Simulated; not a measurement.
# NbAs2: computed properties

All numbers below come from DFT r2SCAN, scalar-relativistic, plane waves, PAW.

Settings: cutoff 500 eV, Γ-centred mesh 12×12×6 on the computed 6-atom cell, Gaussian smearing of 0.10 eV; no spin polarisation.

The structure is relaxed at this level of theory with its symmetry kept.

```xyz
6
Lattice="4.6872 -1.7079 -0.0083 4.6872 1.7079 -0.0083 -3.8456 0.0000 6.8331" Properties=species:S:1:pos:R:3 pbc="T T T"
Nb    0.7190    0.0000    1.3403
Nb    4.8098    0.0000    5.4762
As    3.3943    0.0000    0.7111
As    2.1345    0.0000    6.1054
As    6.2436    0.0000    3.2067
As   -0.7149    0.0000    3.6097
```

| Property | Result |
| --- | --- |
| Space group | C2/m (No. 12) |
| Volume per atom | 18.22 Å³ |
| Formation energy from the elements' standard states (uncorrected) | -0.606 eV/atom |
| Generalised Kohn–Sham band gap | none (metal) |
| Density of states at the Fermi level | 0.16 states/eV per cell (so small that it hangs on the mesh: a semimetal, or crossings between mesh points) |
| Löwdin character within 0.5 eV of the Fermi level | Nb 4d 60 %, As 4p 35 % |
| Bader charges (e) | Nb (2 in the cell) 1.30, As (2 in the cell) -0.81, As (2 in the cell) -0.48 |

Of two of the runs behind this, the shorter took 11 s of wall time and the longer 47 s, on one thread (processor not recorded). The program was a development build.
